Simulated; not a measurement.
# Density of states of TiAu

```cif
data_structure
_symmetry_space_group_name_H-M 'Pm-3m'
_symmetry_Int_Tables_number 221
_cell_length_a 3.2789
_cell_length_b 3.2789
_cell_length_c 3.2789
_cell_angle_alpha 90.000
_cell_angle_beta 90.000
_cell_angle_gamma 90.000
_cell_volume 35.25
loop_
_atom_site_label
_atom_site_type_symbol
_atom_site_symmetry_multiplicity
_atom_site_Wyckoff_symbol
_atom_site_fract_x
_atom_site_fract_y
_atom_site_fract_z
_atom_site_occupancy
Ti1 Ti 1 b 0.50000 0.50000 0.50000 1
Au1 Au 1 a 0.00000 0.00000 0.00000 1
```

The runs use the primitive cell with vectors (3.279, 0.000, 0.000), (0.000, 3.279, 0.000), (0.000, 0.000, 3.279) Å, to which the k mesh refers.

The cell is the one relaxed in the Materials Project (mp-11259), not relaxed further here; entries there can be hypothetical.

Other magnetic orders may lie lower; this is the state that the run reached.

Spin–orbit coupling is left out, though it moves levels of the heavy atoms by tenths of an eV or more.

These are results of DFT, PBEsol, all-electron LAPW, scalar-relativistic, not measurements.

The runs use a Γ-centred 10×10×10 k mesh, Fermi–Dirac smearing of 0.03 eV, basis error target 0.5 meV/atom, spin-polarised from start moments Ti1 1 μB, ending with a cell moment of 1.02 μB.

States per eV and cell, averaged over 0.4 eV, from -5.8 to 3.6 eV, with energies (bin centres) from the Fermi level; empty bins are left out. The partial columns, the largest 4 alone, are projections on Löwdin-orthogonalised atomic shells (those that the program's projection atoms carry: the occupied ones and, for some elements, an empty d or f shell; other empty shells have no column), summed over atoms of an element and both spins. Weights on diffuse s and p shells depend on that basis and aren't pure angular character.

```csv
E (eV),spin-up,spin-down,Ti 3d,Au 5d,Ti 4s,Au 6s
-5.7,1.98,1.76,0.30,3.05,0.19,0.18
-5.3,2.44,2.35,0.35,4.16,0.08,0.15
-4.9,2.53,2.93,0.37,4.96,0.05,0.05
-4.5,2.76,2.81,0.33,4.96,0.05,0.18
-4.1,1.18,1.36,0.13,2.17,0.08,0.12
-3.7,0.68,0.67,0.11,0.98,0.11,0.11
-3.3,0.43,0.49,0.11,0.52,0.12,0.14
-2.9,0.40,0.38,0.15,0.32,0.08,0.19
-2.5,0.37,0.42,0.19,0.32,0.03,0.22
-2.1,0.22,0.25,0.14,0.16,0.04,0.11
-1.7,0.39,0.17,0.26,0.09,0.11,0.06
-1.3,0.61,0.41,0.56,0.12,0.17,0.05
-0.9,0.97,0.61,0.96,0.17,0.20,0.05
-0.5,1.50,0.76,1.60,0.22,0.15,0.05
-0.1,1.49,0.77,1.74,0.20,0.05,0.03
0.3,1.80,1.58,2.86,0.18,0.05,0.05
0.7,1.22,1.66,2.59,0.13,0.03,0.03
1.1,1.07,1.61,2.45,0.12,0.03,0.02
1.5,2.44,0.99,3.12,0.19,0.04,0.03
1.9,0.34,2.18,2.22,0.15,0.04,0.03
2.3,0.67,1.01,1.27,0.07,0.15,0.05
2.7,0.54,0.34,0.51,0.03,0.11,0.08
3.1,0.51,0.79,0.68,0.03,0.20,0.16
3.5,0.37,0.66,0.42,0.02,0.16,0.16
```

(1) Which of the resolved shells contributes most within 0.3 eV of the Fermi level?

(2) Where is the centre of the filled Ti 3d states between -14 eV and the top of the filled states?

Answers

(1) Ti 3d, with 80 % of all states there; Au 5d follows with 7 %.

(2) -1.86 eV from the Fermi level.

The run behind this (2 atoms in its input) took 96 s (wall time) on one thread of Arm Neoverse V1, with a peak memory of 0.57 GiB. The command was `dft run input.yaml --threads 1 --pin off --max-ram 3072MiB --backend cpu --events-out ev --progress --plain --runs-dir out`. The host was shared, so the time is rough. The program was a development build.
